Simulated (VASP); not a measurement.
Crystal: La3In.

```
CELL_PARAMETERS angstrom
5.11000 0.00000 0.00000
0.00000 5.11000 0.00000
0.00000 0.00000 5.11000
ATOMIC_POSITIONS crystal
La 0.00000 0.50000 0.50000
La 0.50000 0.00000 0.50000
La 0.50000 0.50000 0.00000
In 0.00000 0.00000 0.00000
```

| Quantity | Value |
| --- | --- |
| Program | VASP 6.6.1 |
| Task | relaxation of cell and atoms |
| Functional | LDA |
| Potentials or basis | VASP PAW LDA potentials, release 64 (La, In_d) |
| Cutoff | 600 eV |
| k mesh | 8 × 8 × 8 |
| Occupations | methfessel-paxton, width 0.1 eV |
| Spin | no spin polarisation |

At the start: pressure -4.7 GPa; volume 33.36 Å³/atom.

How do energy, volume and symmetry change on relaxing?

Over 3 steps the energy falls by 62.8 meV/atom and the volume is 29.47 Å³/atom (-11.7 %); space group Pm-3m (No. 221, to 0.05 Å).

Step by step:
```csv
step,energy change (eV),largest force (eV/Å),pressure (GPa),volume (Å³)
1,0.0000,0.0000,-4.68,133.43
2,-0.2436,0.0000,1.06,115.48
3,-0.2513,0.0000,0.00,117.87
```

Final structure:
```cif
data_structure
_symmetry_space_group_name_H-M 'P 1'
_symmetry_Int_Tables_number 1
_cell_length_a 4.9031
_cell_length_b 4.9031
_cell_length_c 4.9031
_cell_angle_alpha 90.000
_cell_angle_beta 90.000
_cell_angle_gamma 90.000
_cell_volume 117.87
loop_
_atom_site_label
_atom_site_type_symbol
_atom_site_fract_x
_atom_site_fract_y
_atom_site_fract_z
_atom_site_occupancy
La1 La 0.00000 0.50000 0.50000 1
La2 La 0.50000 0.00000 0.50000 1
La3 La 0.50000 0.50000 0.00000 1
In1 In 0.00000 0.00000 0.00000 1
```

Caveat: the volume moved by -12 % from the deposited cell, more than functionals usually miss.

Run time: the LDA cell relaxation behind this (4 atoms in its input) needed 6.4 min of wall time on one MPI rank of Intel Xeon Platinum 8259CL (Skylake/Cascade Lake). The command was `mpirun -np 1 vasp_std > vasp.out`. The host was shared with other jobs, which can slow a run.
